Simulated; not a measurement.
**LaIrSi3**

Level of theory: DFT, PBE with spin–orbit coupling, two-component spinors; plane waves to 420 eV with PAW datasets, 10×10×10 k-mesh, Gaussian smearing of 0.05 eV. The datasets are the program's generated set soft_2.

```xyz
5
Lattice="-2.1497 2.1497 4.9425 2.1497 -2.1497 4.9425 2.1497 2.1497 -4.9425" Properties=species:S:1:pos:R:3 pbc="T T T"
La    0.0000    0.0000   -0.0133
Si    0.0000    2.1497    2.5930
Si    2.1497    0.0000    2.5930
Si    0.0000    0.0000    4.0742
Ir    0.0000    0.0000    6.4651
```

The chain of runs began from a cell as deposited in COD, expanded in volume.

The run above is the reference. The same cell was run again with other input settings; several of them aren't fit for production, so the rows show the settings' effect and aren't properties of the material.

| keys changed | outcome | ΔE (meV/atom) | P (GPa) | gap on the mesh (eV) | cell moment (μB) | largest force component (eV/Å) | SCF iterations | rough core-seconds | new warnings |
| --- | --- | --- | --- | --- | --- | --- | --- | --- | --- |
| none (reference) | converged | 0.0 | 0.0 | metal | 0.00 (no moment typed) | 0.004 | – | – | – |
| kpoints.mp_grid.grid: [10, 10, 10] → [3, 3, 3]; scf.mixing.preconditioner: "resta" | converged | -51.3 | -0.2 | metal | 0.00 (no moment typed) | 0.437 | 9 | 11 | – |
| kpoints.mp_grid.grid: [10, 10, 10] → [5, 5, 5]; scf.convergence.dr2_threshold: 0.0001; scf.occupations.method: "gaussian" → "fermi_dirac"; scf.occupations.width: 0.05 → 0.025 | converged | 1.2 | -0.2 | metal | 0.00 (no moment typed) | 0.146 | 8 | 30 | force scf threshold loose; stress scf threshold loose |
| scf.initial_density.chi_scale: 0.0; accuracy: "high" | converged | 0.0 | 0.0 | metal | 0.00 (no moment typed) | 0.004 | 11 | 290 | – |
| scf.convergence.dr2_threshold: 0.0001; scf.mixing.algorithm: "broyden"; scf.mixing.beta: 0.7 | converged | 0.0 | 0.0 | metal | 0.00 (no moment typed) | 0.004 | 8 | 190 | force scf threshold loose; stress scf threshold loose |

These changes also left energy (to 0.1 meV/atom), pressure, gap, moment and forces as in the reference: scf.lower_state_search: "off" | scf.eigensolver.kind: "davidson" | scf.algorithm: "density_mixing"; scf.lower_state_search: "off".

ΔE is the energy with the smearing extrapolated to zero. It is left out where the change alters the Hamiltonian or the spin treatment. The varied runs start from atomic densities (corrected by the program's trained start where that serves), with the default search for lower states unless a row changes it.

(1) What happens with these changes: kpoints.mp_grid.shift: [0.5, 0.5, 0.5]; scf.initial_density.chi_scale: 0.1?

Answer:

(1) outcome converged, ΔE (meV/atom) 0.0, P (GPa) 0.0, gap on the mesh (eV) metal, cell moment (μB) 0.00 (no moment typed), largest force component (eV/Å) 0.006, SCF iterations 10, rough core-seconds 250.

Changing scf.eigensolver.kind only steers the path to self-consistency, so the energy stays within 0.5 meV/atom.

1 further run (cut off, refused for memory, with changed atoms or starts, or in doubt) is left out.

Hardware for the timed run behind this: 4 threads of Arm Neoverse V1. The host was shared with other jobs. The program was a development build.
